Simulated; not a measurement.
# Cs: other elements on the same sites

Level of theory: DFT PBE, scalar-relativistic, plane waves, PAW. Run with 420 eV cutoff, 12×12×12 k-mesh, Gaussian smearing of 0.10 eV, no spin polarisation.

Reference structure (relaxed):

```yaml
crystal:
  lattice:
    - [-2.70552, 2.70552, 3.98975]
    - [2.70552, -2.70552, 3.98975]
    - [2.70552, 2.70552, -3.98975]
  atoms:
    - { symbol: Cs, position: [0.00000, 0.00000, 0.00000] }
```

Each substitution replaces an element on all its sites; cell and atoms are then relaxed within the symmetry of the start. The crystals needn't be the stable forms of their compositions. Lengths are those of the primitive cell. Mesh and smearing follow each crystal's size and gap, and all runs are without spin polarisation.

Energies of formation count from the elements' standard states in the same functional (gases as molecules, bromine and mercury as crystals, carbon as graphite, phosphorus as black phosphorus), at zero temperature and without zero-point motion.

Spin-orbit coupling is left out, which matters for the bands and energies of heavy elements.

```tsv
formula	V (Å³/atom)	a (Å)	b (Å)	c (Å)	gap (eV)	space group	ΔH_f (eV/atom)
Cs	116.82	5.528	5.528	5.528	metal	I4/mmm (139)	0.000
```

Problem. One substitution gave 93.35 Å³/atom, a metal and a formation energy of 0.000 eV/atom. Which?
A. Cs→Na
B. Cs→Ba
C. Cs→K
D. Cs→Li
E. Cs→Rb

Solution. E. Rb.

Timing: 12 of the runs behind this took 2.2 to 31 s of wall time each (median 8.3 s), on 1 to 4 threads of Arm Neoverse V1 (where recorded). Some hosts were shared, and the program was a development build.
